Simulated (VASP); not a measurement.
# CsBr: density of states

CsBr, Pm-3m (no. 221), 2 atoms in the cell. TPSS; PAW potentials Cs_sv, Br (PBE set).

What the run is for: density of states.

## Input

INCAR:
```
SYSTEM = CsBr
ALGO     = Normal         ! electronic algorithm
EDIFF    = 1E-6           ! SCF threshold, eV
EFERMI   = MIDGAP       
ENCUT    = 440            ! plane-wave cutoff, eV
GGA_COMPAT= .FALSE.      
ISMEAR   = -5             ! smearing method
KPAR     = 2            
LASPH    = .TRUE.         ! aspherical terms in the spheres
LCHARG   = .FALSE.        ! write CHGCAR
LMIXTAU  = .TRUE.       
LORBIT   = 11             ! projections on sites
LREAL    = .FALSE.        ! projectors in reciprocal space
LWAVE    = .FALSE.        ! write WAVECAR
METAGGA  = TPSS           ! meta-GGA
NBANDS   = 24             ! bands
NEDOS    = 4001           ! points of the DOS
NELM     = 120            ! most SCF steps
PREC     = Accurate       ! precision mode
```

KPOINTS:
```
Automatic mesh
0
Gamma
  19 19 19
  0 0 0
```

POSCAR:
```
CsBr
1.0
    4.3256222200      0.0000000000      0.0000000000
    0.0000000000      4.3256222200      0.0000000000
    0.0000000000      0.0000000000      4.3256222200
Cs Br
1 1
Direct
    0.0000000000      0.0000000000      0.0000000000
    0.5000000000      0.5000000000      0.5000000000
```

Commands:
```
cat potpaw_PBE.64/Cs_sv/POTCAR potpaw_PBE.64/Br/POTCAR > POTCAR
mpirun -np 2 vasp_std > vasp.out
```

## Result

- Gap on the mesh (eV): 4.754
- Fermi level (eV): 1.807

Limits: Spin-orbit coupling is off, though it shifts bands of the heavy elements by a tenth of an eV or more.

VASP 6.6.1 took 296 s on 2 cores (Intel Xeon 6975P-C (Granite Rapids)), a shared host.
